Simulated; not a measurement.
**Bands of NbRh**

```
CELL_PARAMETERS angstrom
2.84200 0.00000 0.00000
0.00000 2.84200 0.00000
0.00000 0.00000 3.80900
ATOMIC_POSITIONS crystal
Nb 0.00000 0.00000 0.00000
Rh 0.50000 0.50000 0.50000
```

Atoms are numbered in the order listed.

The cell comes from COD entry 2310202, which wasn't checked; take it as a given geometry.

All numbers below come from DFT, PBE, all-electron LAPW, Dirac equation with spin-orbit coupling.

The runs use a Γ-centred 13×13×10 k mesh, Fermi–Dirac smearing of 0.05 eV, basis error target 1 meV/atom, no spin polarisation.

Points in fractions of the reciprocal vectors of this cell: Γ (0, 0, 0), X (0, 0.5, 0), M (0.5, 0.5, 0), Z (0, 0, 0.5), R (0, 0.5, 0.5), A (0.5, 0.5, 0.5). The path joins them by straight lines in the order Γ–X–M–Γ–Z–R–A–Z–X; legs that retrace an earlier one aren't tabulated. Energies are in eV from the Fermi level.

Metal or insulator at this level of theory?

No gap opens: metallic or semimetallic.

Tabulate bands 53 to 59, counted from the lowest band of the run, along the path.


```
k (1/Å)  point  band 53  band 54  band 55  band 56  band 57  band 58  band 59
   0.00      Γ    -1.01    -1.01    -0.71    -0.71     1.16     1.16     4.05
   0.22           -0.96    -0.96    -0.75    -0.75     1.15     1.15     2.38
   0.44           -1.19    -1.19    -0.60    -0.60     0.77     0.77     1.31
   0.66           -1.50    -1.50    -0.76    -0.76    -0.49    -0.49     1.94
   0.88           -1.46    -1.46    -1.33    -1.33    -1.21    -1.21     1.43
   1.11      X    -1.64    -1.64    -1.50    -1.50    -1.34    -1.34     1.21
   1.33           -1.96    -1.96    -0.54    -0.54    -0.23    -0.23     1.16
   1.55           -0.91    -0.91     0.76     0.76     1.04     1.04     1.14
   1.77            0.72     0.72     1.14     1.14     2.18     2.18     2.28
   1.99            1.23     1.23     2.37     2.37     3.25     3.25     3.46
   2.21      M     1.34     1.34     3.29     3.29     3.37     3.37     3.64
   2.52            0.71     0.71     2.14     2.14     2.79     2.79     3.07
   2.84           -1.15    -1.15     1.24     1.24     1.38     1.38     1.66
   3.15           -1.63    -1.63     0.23     0.23     0.37     0.37     1.35
   3.46           -1.04    -1.04    -0.64    -0.64     1.16     1.16     1.69
   3.77      Γ    -1.01    -1.01    -0.71    -0.71     1.16     1.16     4.05
   3.94           -1.12    -1.12    -0.71    -0.71     1.00     1.00     3.78
   4.10           -1.43    -1.43    -0.68    -0.68     0.53     0.53     3.07
   4.27           -1.78    -1.78    -0.63    -0.63    -0.22    -0.22     2.18
   4.43           -1.60    -1.60    -1.04    -1.04    -0.59    -0.59     1.50
   4.60      Z    -1.51    -1.51    -1.39    -1.39    -0.57    -0.57     1.24
   4.82           -1.56    -1.56    -1.41    -1.41    -0.88    -0.88     1.56
   5.04           -1.81    -1.81    -1.50    -1.50    -1.01    -1.01     2.29
   5.26           -1.87    -1.87    -1.13    -1.13    -0.15    -0.15     2.50
   5.48           -0.64    -0.64    -0.49    -0.49     1.05     1.05     2.08
   5.70      R    -0.45    -0.45     0.97     0.97     1.03     1.03     1.58
   5.93           -0.16    -0.16     0.45     0.45     0.57     0.57     0.95
   6.15           -0.98    -0.98    -0.33    -0.33     0.71     0.71     0.88
   6.37           -1.61    -1.61    -1.18    -1.18     0.72     0.72     1.97
   6.59           -1.77    -1.77    -1.33    -1.33     0.56     0.56     2.63
   6.81      A    -1.93    -1.93    -1.34    -1.34     0.50     0.50     2.70
   7.12           -2.23    -2.23    -1.28    -1.28     0.61     0.61     2.58
   7.44           -2.03    -2.03    -1.69    -1.69     0.92     0.92     1.88
   7.75           -1.82    -1.82    -1.61    -1.61     0.26     0.26     1.35
   8.06           -1.81    -1.81    -1.07    -1.07    -1.00    -1.00     1.65
   8.37      Z    -1.51    -1.51    -1.39    -1.39    -0.57    -0.57     1.24
   8.65           -1.46    -1.46    -1.22    -1.22    -0.84    -0.84     1.40
   8.92           -1.23    -1.23    -0.91    -0.91    -0.71    -0.71     1.26
   9.20           -1.48    -1.48    -0.86    -0.86    -0.44    -0.44     1.73
   9.48           -1.53    -1.53    -1.23    -1.23    -1.07    -1.07     1.59
   9.75      X    -1.64    -1.64    -1.50    -1.50    -1.34    -1.34     1.21
```

Run time: the run behind this (2 atoms in its input) needed 12 min of wall time on one thread (processor not recorded). The program was a development build.
